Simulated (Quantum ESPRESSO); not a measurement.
**GeSe under changes of volume**

One of the cells (22.567 Å³/atom); the others are scaled copies at fixed shape and fractional positions:

```
Se Ge
1.0
    10.79000    0.00000    0.00000
     0.00000    3.82000    0.00000
     0.00000    0.00000    4.38000
Se Ge
4 4
Direct
  0.14800 0.25000 0.50300
  0.64800 0.25000 0.99700
  0.35200 0.75000 0.00300
  0.85200 0.75000 0.49700
  0.87900 0.25000 0.10600
  0.37900 0.25000 0.39400
  0.62100 0.75000 0.60600
  0.12100 0.75000 0.89400
```

* Program: Quantum ESPRESSO 7.5
* Functional: PBE
* Potentials or basis: GBRV 1.5 PBE
* Cutoff: 612 eV
* Density cutoff: 4898 eV
* k mesh: 3 × 6 × 5
* Occupations: fermi-dirac, width 0.05 eV
* Spin: no spin polarisation

```csv
volume (Å³/atom),energy over the lowest point (meV/atom),pressure (GPa),gap on the mesh (eV),largest force (eV/Å)
21.213,57.56,7.8,0.59,0.659
21.664,37.82,6.1,0.64,0.496
22.115,22.68,4.5,0.69,0.345
22.567,11.72,3.1,0.73,0.245
23.018,?,?,?,?
23.469,0.72,0.7,0.80,0.147
23.921,0.00,-0.3,0.83,0.224
```

Task: What does the run at 23.018 Å³/atom give?

Result: Energy over the lowest point 4.51 meV/atom; pressure 1.8 GPa; gap on the mesh 0.76 eV; largest force 0.173 eV/Å.

Worked out: A Birch-Murnaghan fit of order 3 (a polynomial in V^(-2/3)) to the other rows has its minimum at 23.81 Å³/atom with B0 = V·E''(V) = 53 GPa and B' = 4.3 at fixed shape and positions, which overstates the stiffness. It gives 4.52 meV/atom at 23.018 Å³/atom, against the run's 4.51, and -dE/dV = 1.9 GPa, against 1.8. A parabola through the other rows of the gap, of slope 1.79 eV per unit of ln V there, gives 0.77 eV, against the run's 0.76.

Energies are extrapolated to zero smearing.

Caveats: an odd mesh through Γ misses points on the zone boundary, where band edges often lie. Spin-orbit coupling on Ge, Se is left out.

Cost: 7 timed runs behind this (PBE single point; inputs of 8 atoms) took 1.7 to 1.9 min of wall time each (median 1.8 min), on 2 MPI ranks of Intel Xeon Platinum 8259CL (Skylake/Cascade Lake). Launch command: `OMP_NUM_THREADS=1 mpirun -n 2 pw.x -nk 2 -in pw.in > pw.out`. The hosts were shared with other jobs, which can slow a run.
